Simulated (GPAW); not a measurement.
# CaNi3 (R-3m) in GPAW: single point with PBEsol

Aim: the single point of CaNi3 with PBEsol.

Everything below comes from runs of GPAW 26.7.0. Logs are shortened: lines on timing, memory, paths and dates and some standing lists are left out, and cuts for length are marked. The log counts tension as positive stress, the text compression.

## (1) The crystal as given

The structure is trigonal, space group R-3m (No. 166). Conventional cell: a = 4.977 Å, b = 4.977 Å, c = 23.991 Å, α = 90.00°, β = 90.00°, γ = 120.00°. Ni (site symmetry -3m) is surrounded by 6 Ni at 2.50 Å. Around Ni (site symmetry 3m) lie 6 Ni at 2.41 to 2.43 Å. Ni (site symmetry m) has 7 Ni at 2.41 to 2.50 Å as nearest neighbours. Ca (site symmetry -3m) has 18 Ni at 2.87 to 3.16 Å as nearest neighbours. Around Ca (site symmetry 3m) lie 12 Ni at 2.87 to 3.05 Å and 3 Ca at 3.14 Å.

The cell is a database's computed one.

## (2) Single point, PBEsol, collinear spin, ferromagnetic start

The input, run.py:

```python
from ase.dft.bandgap import bandgap
from ase.io import read, write
from ase.units import GPa
from gpaw import GPAW, PW, setup_paths

setup_paths.insert(0, '.')

atoms = read('CaNi3.cif')
atoms.set_initial_magnetic_moments([1.0, 1.0, 1.0, 1.0, 1.0, 1.0, 1.0, 1.0, 1.0, 0.0, 0.0, 0.0])

calc = GPAW(mode=PW(400),
            xc='PBEsol',
            kpts={'size': (2, 2, 2), 'gamma': True},
            occupations={'name': 'fermi-dirac', 'width': 0.05},
            nbands=139,
            convergence={'density': 1e-05, 'energy': 1e-05},
            maxiter=80,
            txt='gpaw.txt')
atoms.calc = calc
energy = atoms.get_potential_energy()
forces = atoms.get_forces()
stress = atoms.get_stress()
calc.write('gs.gpw')
write('result.traj', atoms)
print(f'Energy: {energy:.6f} eV')
print('Forces (eV/A):')
print(forces.round(4))
print('Stress (GPa):', (stress / GPa).round(3))
print('Moments:', calc.get_magnetic_moments().round(3))
print('Fermi level:', round(calc.get_fermi_level(), 4), 'eV')
print(f'Gap: {bandgap(calc)[0]:.4f} eV, direct: {bandgap(calc, direct=True)[0]:.4f} eV')
```

The input, CaNi3.cif:

```cif
data_CaNi3
_cell_length_a 8.49766395
_cell_length_b 8.49766395
_cell_length_c 8.49766395
_cell_angle_alpha 34.05772885
_cell_angle_beta 34.05772885
_cell_angle_gamma 34.05772885
_space_group_name_H-M_alt 'P1'
_space_group_name_Hall 'P 1'
_space_group_IT_number 1
loop_
_space_group_symop_operation_xyz
'x,y,z'
loop_
_atom_site_label
_atom_site_type_symbol
_atom_site_symmetry_multiplicity
_atom_site_Wyckoff_symbol
_atom_site_fract_x
_atom_site_fract_y
_atom_site_fract_z
_atom_site_occupancy
Ni1 Ni 1 a 0.5000000000 0.5000000000 0.5000000000 1
Ni2 Ni 1 a 0.3325333300 0.3325333300 0.3325333300 1
Ni3 Ni 1 a 0.6674666700 0.6674666700 0.6674666700 1
Ni4 Ni 1 a 0.5801995000 0.0826550000 0.5801995000 1
Ni5 Ni 1 a 0.5801995000 0.5801995000 0.0826550000 1
Ni6 Ni 1 a 0.0826550000 0.5801995000 0.5801995000 1
Ni7 Ni 1 a 0.4198005000 0.9173450000 0.4198005000 1
Ni8 Ni 1 a 0.4198005000 0.4198005000 0.9173450000 1
Ni9 Ni 1 a 0.9173450000 0.4198005000 0.4198005000 1
Ca1 Ca 1 a 0.0000000000 0.0000000000 0.0000000000 1
Ca2 Ca 1 a 0.1403053300 0.1403053300 0.1403053300 1
Ca3 Ca 1 a 0.8596946700 0.8596946700 0.8596946700 1
```

Potentials or basis: PAW data sets generated in the run's folder for this functional, pw.

On the command line:

```sh
> gpaw-setup -f PBEsol Ca Ni
> OMP_NUM_THREADS=1 python run.py
```

gpaw.txt:

```text
__  _  _
 | _ |_)|_||  |
 |__||  | ||/\| - 26.7.0

Input parameters:
  mode=PW(ecut=400.0),
  convergence={'density': 1e-05, 'energy': 1e-05},
  kpts=MonkhorstPack(size=(2, 2, 2), gamma=True),
  maxiter=80,
  nbands=139,
  occupations=Occupations(name='fermi-dirac', width=0.05),
  xc=XC(name='PBEsol')

Diagonalizing LCAO Hamiltonian
Converting LCAO to pw mode

                                                           Ca
                                          Ni
                                               Ni
                                Ni   Ni    Ni
                                Ni         Ni
                           Ni
                                 Ni
                Ca
       Ca

Atoms  # Å, Bohr magnetons
|    | symbol |         x |        y |        z |    initial magnetic moments |
|----|--------|-----------|----------|----------|-----------------------------|
|  0 |     Ni | 11.288923 | 3.457590 | 2.121202 | ( 0.0000,  0.0000,  1.0000) |
|  1 |     Ni |  7.507887 | 2.299528 | 1.410741 | ( 0.0000,  0.0000,  1.0000) |
|  2 |     Ni | 15.069960 | 4.615652 | 2.831663 | ( 0.0000,  0.0000,  1.0000) |
|  3 |     Ni |  9.596897 | 1.644405 | 2.461441 | ( 0.0000,  0.0000,  1.0000) |
|  4 |     Ni |  9.596897 | 2.939353 | 0.350656 | ( 0.0000,  0.0000,  1.0000) |
|  5 |     Ni |  8.871689 | 4.012184 | 2.461441 | ( 0.0000,  0.0000,  1.0000) |
|  6 |     Ni | 12.980950 | 5.270775 | 1.780963 | ( 0.0000,  0.0000,  1.0000) |
|  7 |     Ni | 12.980950 | 3.975827 | 3.891748 | ( 0.0000,  0.0000,  1.0000) |
|  8 |     Ni | 13.706157 | 2.902996 | 1.780963 | ( 0.0000,  0.0000,  1.0000) |
|  9 |     Ca |  0.000000 | 0.000000 | 0.000000 | ( 0.0000,  0.0000,  0.0000) |
| 10 |     Ca |  3.167792 | 0.970237 | 0.595232 | ( 0.0000,  0.0000,  0.0000) |
| 11 |     Ca | 19.410054 | 5.944943 | 3.647172 | ( 0.0000,  0.0000,  0.0000) |

Unit cell  # Å
| periodic |        x |        y |        z |  lengths |    angles |
|----------|----------|----------|----------|----------|-----------|
|      yes | 8.497664 | 0.000000 | 0.000000 | 8.497664 | 34.057729 |
|      yes | 7.040091 | 4.758929 | 0.000000 | 8.497664 | 34.057729 |
|      yes | 7.040091 | 2.156251 | 4.242404 | 8.497664 | 34.057729 |

Number of symmetries: 12
Symmetry operations  # r_c * U_cc + t_c -> r_c
|    | kind |            matrix            |
|----|------|------------------------------|
|  0 |  E   |  1, 0, 0,  0, 1, 0,  0, 0, 1 |
|  1 |  σ   |  1, 0, 0,  0, 0, 1,  0, 1, 0 |
|  2 |  σ   |  0, 1, 0,  1, 0, 0,  0, 0, 1 |
|  3 |  C3  |  0, 1, 0,  0, 0, 1,  1, 0, 0 |
|  4 |  C3  |  0, 0, 1,  1, 0, 0,  0, 1, 0 |
|  5 |  σ   |  0, 0, 1,  0, 1, 0,  1, 0, 0 |
|  6 |  C2  |  0, 0,-1,  0,-1, 0, -1, 0, 0 |
|  7 |  S6  |  0, 0,-1, -1, 0, 0,  0,-1, 0 |
|  8 |  S6  |  0,-1, 0,  0, 0,-1, -1, 0, 0 |
|  9 |  C2  |  0,-1, 0, -1, 0, 0,  0, 0,-1 |
| 10 |  C2  | -1, 0, 0,  0, 0,-1,  0,-1, 0 |
| 11 |  i   | -1, 0, 0,  0,-1, 0,  0, 0,-1 |

BZ-sampling:
  Number of BZ points: 8
  Number of IBZ points: 4

  Monkhorst-Pack size: [2, 2, 2]
  Monkhorst-Pack shift: [0.25, 0.25, 0.25]

K-points  # in reciprocal-cell coordinates
|   |                                coordinates |     weight |
|---|--------------------------------------------|------------|
| 0 | (  0.00000000,   0.00000000,   0.00000000) | 0.12500000 |
| 1 | (  0.50000000,   0.00000000,   0.00000000) | 0.37500000 |
| 2 | (  0.50000000,   0.50000000,   0.00000000) | 0.37500000 |
| 3 | (  0.50000000,   0.50000000,   0.50000000) | 0.12500000 |

Plane wave coefficients: 3128
Cutoff: 400.0 eV

Spin-components: 2 (collinear spins)
Bands:           139
Projectors:      69
Spin-degeneracy: 1
Datatype:        complex128

Density:
  Valence electrons: 174.0
  Components: 2
  Grid points: [40 40 40]
  Charge: 0.0  # |e|

Potential:
  Grid points: [40 40 40]

species:
  Ni:
    name:    Nickel
    Z:       28.0
    valence: 16
    core:    12
    charge:  0.0  # [|e|]
    compensation charges:
      type: gauss
      rc: 0.36  # [Å]
      lmax: 2
    cutoffs:
      filter: 2.14  # [Å]
      core: 1.98  # [Å]
    projectors
    | kind |    occ | energy [eV] | rcut [Å] |
    |------|--------|-------------|----------|
    |   4s |  2.000 |      -5.661 |    1.164 |
    |   3p |  6.000 |     -71.261 |    1.207 |
    |   4p |  0.000 |      -1.193 |    1.207 |
    |   3d |  8.000 |      -8.901 |    1.138 |
    |    s |        |      21.550 |    1.164 |
    |    d |        |      18.310 |    1.138 |

    Using partial waves for Ni as LCAO basis

  Ca:
    name:    Calcium
    Z:       20.0
    valence: 10
    core:    10
    charge:  0.0  # [|e|]
    compensation charges:
      type: gauss
      rc: 0.37  # [Å]
      lmax: 2
    cutoffs:
      filter: 2.10  # [Å]
      core: 1.17  # [Å]
    projectors
    | kind |    occ | energy [eV] | rcut [Å] |
    |------|--------|-------------|----------|
    |   3s |  2.000 |     -46.952 |    1.175 |
    |   4s |  2.000 |      -3.764 |    1.175 |
    |   3p |  6.000 |     -27.950 |    1.154 |
    |    p |        |      -0.738 |    1.154 |
    |    d |        |       0.000 |    0.937 |

    Using partial waves for Ca as LCAO basis

Reference energy: -427455.957209  # eV

eigensolver:
  PPCG
  Converge bands: occupied
  niter=2

density mixing:
  MSR1-Mixer
  Pratt-step length: 0.05
  Maximum mixing coefficient: 0.75
  Old densities: 10
  SVD Regularization: 0.005
  Good broyden scale: 1.0
  Trust region scale: 1.0
  Backstep threshold: 4.0
  History deletion threshold: 6.0
  Fourier metric: weight=20.0, sigma=0.015

occupation numbers:
  Fermi-Dirac:
    width: 0.0500  # eV

poisson solver:
  ecut: 3200.0  # eV

xc functional:
  name: PBEsol with 2 nearest neighbor stencil

convergence criteria:
- Maximum integral of absolute [dens]ity change: 1e-05 electrons / valence electron
- Maximum [total energy] change in last 3 cyles: 1e-05 eV / valence electron
- Maximum integral of absolute [eigenst]ate change: 4e-08 eV^2 / valence electron
maximum number of iterations: 80

SCF iterations
|iter     | |      energy | eigst |  dens |  magmom |
|---------|-|-------------|-------|-------|---------|
|iter:   1| |  -78.296376 | +0.73 |       |  +9.0193|
|iter:   2| |  -78.658229 | -0.05 | -1.03 |  +8.6573|
|iter:   3| |  -79.114233 | -0.63 | -1.18 |  +7.5110|
|iter:   4| |  -79.616707 | -1.25 | -1.32 |  +6.6489|
|iter:   5| |  -79.856152 | -1.78 | -1.39 |  +4.4168|
|iter:   6| |  -80.098658 | -1.90 | -1.61 |  +2.2086|
|iter:   7| |  -80.201069 | -2.07 | -2.00 |  +1.5772|
|iter:   8| |  -80.063249 | -2.44 | -1.93 |  +1.3586|
|iter:   9| |  -80.065332 | -3.46 | -2.33 |  +1.5553|
|iter:  10| |  -80.067487 | -3.85 | -2.53 |  +1.6172|
|iter:  11| |  -80.067835 | -4.30 | -2.86 |  +1.6363|
|iter:  12| |  -80.067589c| -4.76 | -3.13 |  +1.6691|
|iter:  13| |  -80.067639c| -5.49 | -3.74 |  +1.6812|
|iter:  14| |  -80.067665c| -6.53 | -4.19 |  +1.6804|
|iter:  15| |  -80.067668c| -7.19 | -4.53 |  +1.6812|
|iter:  16| |  -80.067663c| -7.77c| -5.02c|  +1.6816|

Converged in 16 steps
Energy contributions relative to reference atoms: (reference = -427455.957209)

Energy contributions:
  Kinetic:          49.446309
  Coulomb:         -21.273519
  Zero:             -0.707257
  External:          0.000000
  Xc:             -107.512717
  Entropy:          -0.040957
  Spinorbit:         0.000000
  ----------------------------
  Free energy:     -80.088142
  Extrapolated:    -80.067663

dipole moment: (-74.708354, -22.881797, -14.037787)  # |e|*Ang

Total magnetic moment: (0.000000, 0.000000, 1.681575)

Local magnetic moments
|        x |        y |         z |
|----------|----------|-----------|
| 0.000000 | 0.000000 |  0.186111 |  # Ni   0
| 0.000000 | 0.000000 |  0.182663 |  # Ni   1
| 0.000000 | 0.000000 |  0.182663 |  # Ni   2
| 0.000000 | 0.000000 |  0.249513 |  # Ni   3
| 0.000000 | 0.000000 |  0.249513 |  # Ni   4
| 0.000000 | 0.000000 |  0.249513 |  # Ni   5
| 0.000000 | 0.000000 |  0.249513 |  # Ni   6
| 0.000000 | 0.000000 |  0.249513 |  # Ni   7
| 0.000000 | 0.000000 |  0.249513 |  # Ni   8
| 0.000000 | 0.000000 | -0.010468 |  # Ca   9
| 0.000000 | 0.000000 | -0.014747 |  # Ca  10
| 0.000000 | 0.000000 | -0.014747 |  # Ca  11

Fermi level: 7.386
Eigenvalues  # (at kpt = [0.000, 0.000, 0.000])
| band index |      eig [eV] | occ [0-1] |      eig [eV] | occ [0-1] |
|------------|---------------|-----------|---------------|-----------|
|          0 |       -56.310 |     1.000 |       -55.969 |     1.000 |
|        ... |               |           |               |           |
|         78 |         6.522 |     1.000 |         6.737 |     1.000 |
|         79 |         6.602 |     1.000 |         6.818 |     1.000 |
|         80 |         6.602 |     1.000 |         6.818 |     1.000 |
|         81 |         6.743 |     1.000 |         6.940 |     1.000 |
|         82 |         6.743 |     1.000 |         6.940 |     1.000 |
|         83 |         7.087 |     0.997 |         7.376 |     0.550 |
[... 8 lines left out ...]
|         92 |         8.827 |     0.000 |         8.835 |     0.000 |
|         93 |         8.827 |     0.000 |         8.835 |     0.000 |
|        ... |               |           |               |           |
|        138 |        25.288 |     0.000 |        25.266 |     0.000 |

No gap
No difference between direct/indirect transitions

Forces  # eV/Ang
|        x |        y |        z |
|----------|----------|----------|
| -0.00000 |  0.00000 |  0.00000 |  # Ni   0
| -0.07709 | -0.02361 | -0.01449 |  # Ni   1
|  0.07709 |  0.02361 |  0.01449 |  # Ni   2
|  0.07046 |  0.04734 |  0.00015 |  # Ni   3
|  0.07046 |  0.02158 |  0.04213 |  # Ni   4
|  0.08489 |  0.00024 |  0.00015 |  # Ni   5
| -0.07046 | -0.04734 | -0.00015 |  # Ni   6
| -0.07046 | -0.02158 | -0.04213 |  # Ni   7
| -0.08489 | -0.00024 | -0.00015 |  # Ni   8
|  0.00000 |  0.00000 |  0.00000 |  # Ca   9
|  0.05246 |  0.01607 |  0.00986 |  # Ca  10
| -0.05246 | -0.01607 | -0.00986 |  # Ca  11

Stress tensor  # eV/Ang^3
|         x |         y |         z |
|-----------|-----------|-----------|
|  0.011830 | -0.008987 | -0.005513 |
| -0.008987 |  0.038420 | -0.001689 |
| -0.005513 | -0.001689 |  0.040136 |

# Writing to gs.gpw (mode='')
```

Wall time 5.2 min (1 thread of Arm Neoverse V1, shared host); peak memory 0.44 GiB.

These settings aren't checked as converged: the numbers below hold their error.

What came out:

| Property | Result |
| --- | --- |
| Free energy | -80.0881 eV |
| Pressure | -4.8 GPa |
| Largest force | 0.085 eV/Å |
| Band gap on the k mesh | none (metal or under the smearing width) |
| Net moment | 1.68 μB per cell |
| Site moments | Ni +0.19, +0.18, +0.25; Ca -0.01 μB |

Caveat: the k mesh is coarse (spacing up to 0.74 Å⁻¹), so the values aren't converged; the cutoff is short for stress and forces, so pressures can be off by a GPa or more; the stock nickel data set gives pressures a few GPa off other programs; the program warned that so skewed a cell can give wrong results.
